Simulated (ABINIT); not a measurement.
# TiSe (P6_3/mmc) in ABINIT: further runs

The runs below take TiSe through single point, with PBE.

All numbers are computed with ABINIT 10.8.3 (patched build); they aren't measurements. Logs are shortened: lines on timing, memory, paths and dates and some standing lists are left out, and cuts for length are marked. The log counts tension as positive stress, the text compression.

**1. The structure**

The structure is hexagonal, space group P6_3/mmc (No. 194). Conventional cell: a = 3.559 Å, b = 3.559 Å, c = 6.220 Å, α = 90.00°, β = 90.00°, γ = 120.00°. Se (site symmetry -6m2) is surrounded by 6 Ti at 2.58 Å. Ti (site symmetry -3m) is surrounded by 6 Se at 2.58 Å.

**2. Single point, PBE**

Input file run.abi:

```
# Pseudopotentials
pp_dirpath "./"
pseudos "34_Se_16_1.9_2.1_pbe_n_v1.0.psp8, 22_Ti_12_2.0_2.8_pbe_n_v1.0.psp8"

# Structure
acell 3*1.0 Angstrom
rprim
     3.5590000000     0.0000000000     0.0000000000
    -1.7795000000     3.0821844121     0.0000000000
     0.0000000000     0.0000000000     6.2200000000
ntypat 2
znucl 34 22
natom 4
typat 1 1 2 2
xred
     0.6666666667     0.3333333333     0.7500000000
     0.3333333333     0.6666666667     0.2500000000
     0.0000000000     0.0000000000     0.5000000000
     0.0000000000     0.0000000000     0.0000000000

# Plane-wave basis
ecut 34.0

# k points
kptopt 1
ngkpt 9 9 5
nshiftk 1
shiftk 0.0 0.0 0.0

# Exchange and correlation
ixc 11

# Bands and occupations
nband 34
occopt 3
tsmear 0.05 eV

# SCF cycle
nstep 100
tolvrs 1.0e-10

# Output
iomode 3
prtwf 0
prtden 0
prteig 0
prtebands 0
enunit 2
```

Potentials or basis: SPMS NC PBE v1.0.

Started as:

```console
$ abinit run.abi > log 2>&1
```

run.abo:

```text
.Version 10.8.3 of ABINIT
 Symmetries : space group P6_3/m m c (#194); Bravais hP (primitive hexag.)
================================================================================
 Values of the parameters that define the memory need of the present run
     intxc =       0    ionmov =       0      iscf =       7    lmnmax =       6
     lnmax =       6     mgfft =      64  mpssoang =       3    mqgrid =    3086
     natom =       4  nloc_mem =       1    nspden =       1   nspinor =       1
    nsppol =       1      nsym =      24    n1xccc =    2501    ntypat =       2
    occopt =       3   xclevel =       2
       mpw =        4377          nfft =       82944          nkpt =          36
================================================================================
================================================================================

--------------------------------------------------------------------------------
------------- Echo of variables that govern the present computation ------------
--------------------------------------------------------------------------------
 -outvars: echo values of preprocessed input variables --------
            acell      1.8897261259E+00  1.8897261259E+00  1.8897261259E+00 Bohr
              amu      7.89600000E+01  4.78800000E+01
             ecut      3.40000000E+01 Hartree
           enunit           2
              ixc          11
         kptrlatt        9    0    0      0    9    0      0    0    5
          kptrlen      5.87704825E+01
            natom           4
            nband          34
            ngfft          36      36      64
             nkpt          36
            nstep         100
             nsym          24
           ntypat           2
           occopt           3
           prtden           0
        prtebands           0
           prteig           0
            prtwf           0
            rprim      3.5590000000E+00  0.0000000000E+00  0.0000000000E+00
                      -1.7795000000E+00  3.0821844121E+00  0.0000000000E+00
                       0.0000000000E+00  0.0000000000E+00  6.2200000000E+00
          spgroup         194
           tolvrs      1.00000000E-10
           tsmear      1.83746611E-03 Hartree
            typat      1  1  2  2
           xangst      1.7795000000E+00  1.0273948040E+00  4.6650000000E+00
                      -6.9313288040E-17  2.0547896081E+00  1.5550000000E+00
                       3.2927364539E-17  5.7031868341E-17  3.1100000000E+00
                       3.2927364539E-17  5.7031868341E-17  0.0000000000E+00
            xcart      3.3627676411E+00  1.9414948028E+00  8.8155723774E+00
                      -1.3098313128E-16  3.8829896056E+00  2.9385241258E+00
                       6.2223701026E-17  1.0777461161E-16  5.8770482516E+00
                       6.2223701026E-17  1.0777461161E-16  0.0000000000E+00
             xred      6.6666666667E-01  3.3333333333E-01  7.5000000000E-01
                       3.3333333333E-01  6.6666666667E-01  2.5000000000E-01
                       1.8503717077E-17  1.8503717077E-17  5.0000000000E-01
                       1.8503717077E-17  1.8503717077E-17  0.0000000000E+00
            znucl       34.00000   22.00000

================================================================================

 chkinp: Checking input parameters for consistency.

================================================================================
== DATASET  1 ==================================================================

--- !DatasetInfo
iteration_state: {dtset: 1, }
dimensions: {natom: 4, nkpt: 36, mband: 34, nsppol: 1, nspinor: 1, nspden: 1, mpw: 4377, }
cutoff_energies: {ecut:  34.0, pawecutdg:  -1.0, }
electrons: {nelect:   5.60000000E+01, charge:   0.00000000E+00, occopt:   3.00000000E+00, tsmear:   1.83746611E-03, }
meta: {optdriver: 0, ionmov: 0, optcell: 0, iscf: 7, paral_kgb: 0, }
...

 Exchange-correlation functional for the present dataset will be:
  GGA: Perdew-Burke-Ernzerhof functional - ixc=11
  J.P.Perdew, K.Burke, M.Ernzerhof, PRL 77, 3865 (1996)

 Real(R)+Recip(G) space primitive vectors, cartesian coordinates (Bohr,Bohr^-1):
 R(1)=  6.7255353  0.0000000  0.0000000  G(1)=  0.1486870  0.0858445  0.0000000
 R(2)= -3.3627676  5.8244844  0.0000000  G(2)=  0.0000000  0.1716890  0.0000000
 R(3)=  0.0000000  0.0000000 11.7540965  G(3)=  0.0000000  0.0000000  0.0850767
 Unit cell volume ucvol=  4.6044058E+02 bohr^3
 Angles (23,13,12)=  9.00000000E+01  9.00000000E+01  1.20000000E+02 degrees

 getcut: wavevector=  0.0000  0.0000  0.0000  ngfft=  36  36  64
         ecut(hartree)=     34.000   => boxcut(ratio)=   2.03925

--- Pseudopotential description ------------------------------------------------
- pspini: atom type   1  psp file is ./34_Se_16_1.9_2.1_pbe_n_v1.0.psp8
    8   11    2    4       600   0.00000      pspcod,pspxc,lmax,lloc,mmax,r2well
    5.99000000000000    5.00000000000000    0.00000000000000   rchrg,fchrg,qchrg
     nproj     2     2     2
     extension_switch     1

- pspini: atom type   2  psp file is ./22_Ti_12_2.0_2.8_pbe_n_v1.0.psp8
    8   11    2    4       600   0.00000      pspcod,pspxc,lmax,lloc,mmax,r2well
    5.99000000000000    2.50000000000000    0.00000000000000   rchrg,fchrg,qchrg
     nproj     2     2     2
     extension_switch     1

   6.84895718E+03                                ecore*ucvol(ha*bohr**3)
--------------------------------------------------------------------------------

================================================================================

--- !BeginCycle
iteration_state: {dtset: 1, }
solver: {iscf: 7, nstep: 100, nline: 4, wfoptalg: 0, }
tolerances: {tolvrs: 1.00E-10, }
...

     iter   Etot(hartree)      deltaE(h)  residm     vres2
 ETOT  1  -346.82456986032    -3.468E+02 1.593E-01 1.605E+02
 ETOT  2  -346.86094441772    -3.637E-02 6.869E-02 9.577E+02
 ETOT  3  -347.08702610298    -2.261E-01 2.720E-02 6.014E+01
 ETOT  4  -347.10278872396    -1.576E-02 1.840E-02 3.516E-01
 ETOT  5  -347.10316430727    -3.756E-04 4.998E-03 1.904E-02
 ETOT  6  -347.10323636371    -7.206E-05 7.544E-03 1.810E-04
 ETOT  7  -347.10325363456    -1.727E-05 3.911E-03 3.394E-04
 ETOT  8  -347.10325884021    -5.206E-06 4.025E-03 3.698E-05
 ETOT  9  -347.10326043588    -1.596E-06 3.696E-03 1.781E-06
 ETOT 10  -347.10326092330    -4.874E-07 2.907E-03 2.199E-07
 ETOT 11  -347.10326107394    -1.506E-07 1.169E-03 1.539E-07
 ETOT 12  -347.10326112041    -4.647E-08 1.253E-03 3.609E-08
 ETOT 13  -347.10326113483    -1.442E-08 6.674E-04 4.379E-09
 ETOT 14  -347.10326113933    -4.503E-09 6.336E-04 1.527E-09
 ETOT 15  -347.10326114075    -1.423E-09 2.862E-04 5.595E-10
 ETOT 16  -347.10326114121    -4.545E-10 3.118E-04 2.651E-10
 ETOT 17  -347.10326114135    -1.470E-10 1.964E-04 1.654E-10
 ETOT 18  -347.10326114141    -5.588E-11 1.771E-04 1.050E-11

 At SCF step   18       vres2   =  1.05E-11 < tolvrs=  1.00E-10 =>converged.

 Cartesian components of stress tensor (hartree/bohr^3)
  sigma(1 1)= -4.16768086E-05  sigma(3 2)=  0.00000000E+00
  sigma(2 2)= -4.16768093E-05  sigma(3 1)=  0.00000000E+00
  sigma(3 3)= -3.81040800E-04  sigma(2 1)=  0.00000000E+00

--- !ResultsGS
iteration_state: {dtset: 1, }
comment   : Summary of ground state results
lattice_vectors:
- [  6.7255353,   0.0000000,   0.0000000, ]
- [ -3.3627676,   5.8244844,   0.0000000, ]
- [  0.0000000,   0.0000000,  11.7540965, ]
lattice_lengths: [   6.72554,    6.72554,   11.75410, ]
lattice_angles: [ 90.000,  90.000, 120.000, ] # degrees, (23, 13, 12)
lattice_volume:   4.6044058E+02
convergence: {deltae: -5.588E-11, res2:  1.050E-11, residm:  1.771E-04, diffor: null, }
etotal    :  -3.47103261E+02
entropy   :   0.00000000E+00
fermie    :   3.08443861E-01
cartesian_stress_tensor: # hartree/bohr^3
- [ -4.16768086E-05,   0.00000000E+00,   0.00000000E+00, ]
- [  0.00000000E+00,  -4.16768093E-05,   0.00000000E+00, ]
- [  0.00000000E+00,   0.00000000E+00,  -3.81040800E-04, ]
pressure_GPa:   4.5543E+00
xred      :
- [  6.6667E-01,   3.3333E-01,   7.5000E-01, Se]
- [  3.3333E-01,   6.6667E-01,   2.5000E-01, Se]
- [  1.8504E-17,   1.8504E-17,   5.0000E-01, Ti]
- [  1.8504E-17,   1.8504E-17,   0.0000E+00, Ti]
cartesian_forces: # hartree/bohr
- [ -2.40324404E-28,  -6.93418199E-28,  -8.94849332E-32, ]
- [  2.40109366E-28,   6.93474632E-28,   8.94849332E-32, ]
- [  8.79700506E-32,  -3.95029696E-32,  -0.00000000E+00, ]
- [  1.27067851E-31,  -1.69298441E-32,  -0.00000000E+00, ]
force_length_stats: {min:   9.64324344E-32, max:   7.33883251E-28, mean:   3.66993515E-28, }
...

 Integrated electronic density in atomic spheres:
 ------------------------------------------------
 Atom  Sphere_radius  Integrated_density
    1        2.00000         13.33241746
    2        2.00000         13.33241746
    3        2.00000          9.58201497
    4        2.00000          9.58201497
================================================================================

 ----iterations are completed or convergence reached----

 Mean square residual over all n,k,spin=   13.597E-07; max=  17.706E-05
 reduced coordinates (array xred) for    4 atoms
       0.666666666667      0.333333333333      0.750000000000
       0.333333333333      0.666666666667      0.250000000000
       0.000000000000      0.000000000000      0.500000000000
       0.000000000000      0.000000000000      0.000000000000
 rms dE/dt=  1.4748E-27; max dE/dt=  3.2312E-27; dE/dt below (all hartree)
    1       0.000000000000      0.000000000000      0.000000000000
    2      -0.000000000000     -0.000000000000     -0.000000000000
    3      -0.000000000000      0.000000000000      0.000000000000
    4      -0.000000000000      0.000000000000      0.000000000000

 cartesian coordinates (angstrom) at end:
    1      1.77950000000000     1.02739480403333     4.66500000000000
    2     -0.00000000000000     2.05478960806667     1.55500000000000
    3      0.00000000000000     0.00000000000000     3.11000000000000
    4      0.00000000000000     0.00000000000000     0.00000000000000

 cartesian forces (hartree/bohr) at end:
    1     -0.00000000000000    -0.00000000000000    -0.00000000000000
    2      0.00000000000000     0.00000000000000     0.00000000000000
    3      0.00000000000000    -0.00000000000000    -0.00000000000000
    4      0.00000000000000    -0.00000000000000    -0.00000000000000
 frms,max,avg= 2.9960310E-28 6.9347463E-28   0.000E+00  0.000E+00  0.000E+00 h/b

 cartesian forces (eV/Angstrom) at end:
    1     -0.00000000000000    -0.00000000000000    -0.00000000000000
    2      0.00000000000000     0.00000000000000     0.00000000000000
    3      0.00000000000000    -0.00000000000000    -0.00000000000000
    4      0.00000000000000    -0.00000000000000    -0.00000000000000
 frms,max,avg= 1.5406211E-26 3.5659899E-26   0.000E+00  0.000E+00  0.000E+00 e/A
 length scales=  1.889726125908  1.889726125908  1.889726125908 bohr
              =  1.000000000000  1.000000000000  1.000000000000 angstroms
 Fermi (or HOMO) energy (hartree) =   0.30844   Average Vxc (hartree)=  -0.43961
 Eigenvalues (hartree) for nkpt=  36  k points:
 kpt#   1, nband= 34, wtk=  0.00247, kpt=  0.0000  0.0000  0.0000 (reduced coord)
  -1.80311   -1.80236   -1.49497   -1.49497   -1.49496   -1.49496   -1.49435   -1.49433
  -1.49406   -1.49406   -1.49405   -1.49405   -0.93411   -0.93110   -0.93110   -0.93022
  -0.93022   -0.92557   -0.27482   -0.22356    0.02762    0.15310    0.15310    0.22216
   0.23907    0.24615    0.24615    0.29163    0.29163    0.29253    0.29253    0.35136
   0.35136    0.39401
      occupation numbers for kpt#   1
   2.00000    2.00000    2.00000    2.00000    2.00000    2.00000    2.00000    2.00000
   2.00000    2.00000    2.00000    2.00000    2.00000    2.00000    2.00000    2.00000
   2.00000    2.00000    2.00000    2.00000    2.00000    2.00000    2.00000    2.00000
   2.00000    2.00000    2.00000    1.99979    1.99979    1.99965    1.99965    0.00000
   0.00000    0.00000
 prteigrs : prtvol=0 or 1, do not print more k-points.

 Fermi (or HOMO) energy (eV) =   8.39319   Average Vxc (eV)= -11.96241
 Eigenvalues (   eV  ) for nkpt=  36  k points:
 kpt#   1, nband= 34, wtk=  0.00247, kpt=  0.0000  0.0000  0.0000 (reduced coord)
 -49.06515  -49.04472  -40.68020  -40.68020  -40.67982  -40.67982  -40.66335  -40.66292
 -40.65549  -40.65549  -40.65524  -40.65524  -25.41844  -25.33662  -25.33662  -25.31248
 -25.31248  -25.18597   -7.47834   -6.08329    0.75161    4.16612    4.16612    6.04526
   6.50536    6.69816    6.69816    7.93562    7.93562    7.96025    7.96025    9.56104
   9.56104   10.72157
 prteigrs : prtvol=0 or 1, do not print more k-points.

--- !EnergyTerms
iteration_state     : {dtset: 1, }
comment             : Components of total free energy in Hartree
kinetic             :  1.75220664269456E+02
hartree             :  7.56396071245967E+01
xc                  : -6.01022646322323E+01
Ewald energy        : -2.30980890405354E+02
psp_core            :  1.48747904701232E+01
local_psp           : -2.10494528074959E+02
non_local_psp       : -1.11259373194953E+02
internal            : -3.47101994443322E+02
'-kT*entropy'       : -1.26669808673227E-03
total_energy        : -3.47103261141409E+02
total_energy_eV     : -9.44516090615848E+03
band_energy         : -4.65530356303811E+01
...

 Cartesian components of stress tensor (hartree/bohr^3)
  sigma(1 1)= -4.16768086E-05  sigma(3 2)=  0.00000000E+00
  sigma(2 2)= -4.16768093E-05  sigma(3 1)=  0.00000000E+00
  sigma(3 3)= -3.81040800E-04  sigma(2 1)=  0.00000000E+00

-Cartesian components of stress tensor (GPa)         [Pressure=  4.5543E+00 GPa]
- sigma(1 1)= -1.22617404E+00  sigma(3 2)=  0.00000000E+00
- sigma(2 2)= -1.22617406E+00  sigma(3 1)=  0.00000000E+00
- sigma(3 3)= -1.12106074E+01  sigma(2 1)=  0.00000000E+00

== END DATASET(S) ==============================================================
================================================================================

 -outvars: echo values of variables after computation  --------
            acell      1.8897261259E+00  1.8897261259E+00  1.8897261259E+00 Bohr
           etotal     -3.4710326114E+02
            fcart     -2.4032440372E-28 -6.9341819902E-28 -8.9484933190E-32
                       2.4010936582E-28  6.9347463184E-28  8.9484933190E-32
                       8.7970050576E-32 -3.9502969629E-32 -0.0000000000E+00
                       1.2706785083E-31 -1.6929844127E-32 -0.0000000000E+00
            rprim      3.5590000000E+00  0.0000000000E+00  0.0000000000E+00
                      -1.7795000000E+00  3.0821844121E+00  0.0000000000E+00
                       0.0000000000E+00  0.0000000000E+00  6.2200000000E+00
           strten     -4.1676808631E-05 -4.1676809283E-05 -3.8104079960E-04
                       0.0000000000E+00  0.0000000000E+00  0.0000000000E+00
           xangst      1.7795000000E+00  1.0273948040E+00  4.6650000000E+00
                      -6.9313288040E-17  2.0547896081E+00  1.5550000000E+00
                       3.2927364539E-17  5.7031868341E-17  3.1100000000E+00
                       3.2927364539E-17  5.7031868341E-17  0.0000000000E+00
             xred      6.6666666667E-01  3.3333333333E-01  7.5000000000E-01
                       3.3333333333E-01  6.6666666667E-01  2.5000000000E-01
                       1.8503717077E-17  1.8503717077E-17  5.0000000000E-01
                       1.8503717077E-17  1.8503717077E-17  0.0000000000E+00
 Calculation completed.
```

Wall time 5.3 min (1 thread of Arm Neoverse V1, shared host); peak memory 0.15 GiB.

What came out:

```
Free energy                                           : -9445.1609 eV
Pressure                                              : 4.6 GPa
Band gap on the k mesh                                : none (metal or under the smearing width)
Valence electrons inside the program's atomic spheres : Se 13.33; Ti 9.58
```

Stress tensor (GPa, compression positive):
```
 1.23  0.00  0.00
 0.00  1.23  0.00
 0.00  0.00 11.21
```

**3. Single point, PBE**

Changes to run.abi since step 2:

```diff
@@ -2,3 +2,3 @@
 pp_dirpath "./"
-pseudos "34_Se_16_1.9_2.1_pbe_n_v1.0.psp8, 22_Ti_12_2.0_2.8_pbe_n_v1.0.psp8"
+pseudos "Se.GGA_PBE-JTH.xml, Ti.GGA_PBE-JTH.xml"
 
@@ -21,3 +21,5 @@
 # Plane-wave basis
-ecut 34.0
+ecut 15.0
+pawecutdg 30.0
+pawxcdev 0
 
@@ -33,3 +35,3 @@
 # Bands and occupations
-nband 34
+nband 22
 occopt 3
@@ -39,3 +41,3 @@
 nstep 100
-tolvrs 1.0e-10
+tolvrs 1.0e-9
```

Potentials or basis: JTH PAW PBE v2.0.

Started as:

```console
$ abinit run.abi > log 2>&1
```

It took 48 s on 1 thread of Arm Neoverse V1, shared host; peak memory 0.13 GiB.

Results (log left out):

- Free energy: -3717.3248 eV
- Pressure: 4.8 GPa
- Band gap on the k mesh: none (metal or under the smearing width)
- Valence electrons inside the program's atomic spheres: Se 4.13; Ti 10.26

Stress tensor (GPa, compression positive):
```
 1.49  0.00  0.00
 0.00  1.49  0.00
 0.00  0.00 11.44
```

Levels at points of the mesh, in eV from the Fermi level:
| k point | band 15 | band 16 | band 17 | band 18 | band 19 | band 20 | band 21 | band 22 |
| --- | --- | --- | --- | --- | --- | --- | --- | --- |
| (0.00, 0.00, 0.00) | -1.90 | -1.70 | -1.70 | -0.47 | -0.47 | -0.44 | -0.44 | 1.19 |
